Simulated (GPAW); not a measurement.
AlNi:

```
Ni Al
1.0
     1.93869   -1.95319    0.00000
     1.93869    1.95319    0.00000
     0.00000    0.00000    3.09943
Ni Al
1 1
Direct
  0.50000 0.50000 0.50000
  0.00000 0.00000 0.00000
```

The cell comes from a database or a generator and needn't be the stable form of this composition.

- Program: GPAW 26.7.0
- Task: relaxation of cell and atoms
- Functional: PBEsol
- Dispersion: D3
- Potentials or basis: PAW data sets generated in the run's folder for this functional
- Cutoff: 600 eV
- Basis: pw
- k mesh: 6 × 6 × 6
- Occupations: fermi-dirac, width 0.05 eV
- Spin: collinear spin, ferromagnetic start
- Starting moments: [1.0, 0.0] μB

At the start: pressure -3.2 GPa; volume 11.74 Å³/atom.

Task: Where does the relaxation end?

Result: Over 9 steps the energy falls by 7.1 meV/atom and the volume is 11.53 Å³/atom (-1.8 %); space group P4/mmm (No. 123, to 0.05 Å); moment 0.00 μB per cell.

Step by step:
```
step  energy change (eV)  largest force (eV/Å)  pressure (GPa)  volume (Å³)
   1              0.0000                0.0000           -3.19        23.47
   2             -0.0027                0.0000           -2.35        23.36
   3             -0.0076                0.0000            0.87        22.93
   4             -0.0081                0.0000            0.94        22.92
   5             -0.0135                0.0000            0.44        22.98
   6             -0.0138                0.0000            0.08        23.03
   7             -0.0139                0.0000           -0.09        23.05
   8             -0.0141                0.0000           -0.23        23.07
   9             -0.0141                0.0000           -0.14        23.06
```

Final structure:
```
CELL_PARAMETERS angstrom
1.96408 -1.96322 0.00000
1.96408 1.96322 0.00000
0.00000 0.00000 2.98979
ATOMIC_POSITIONS crystal
Ni 0.50000 0.50000 0.50000
Al 0.00000 0.00000 0.00000
```

Caveat: the k mesh is coarse (spacing up to 0.38 Å⁻¹), so the values aren't converged; each step starts from the last one's moments, so a moment once lost doesn't come back; the stock nickel data set gives pressures a few GPa off other programs; the real-space grid changes only in steps as the cell moves; pairwise dispersion overbinds metals, which lowers pressure and volume.

Timing: the PBEsol+D3 cell relaxation behind this (2 atoms in its input) took 3 min (wall time) on one thread of Arm Neoverse V2. The host was shared with other jobs.
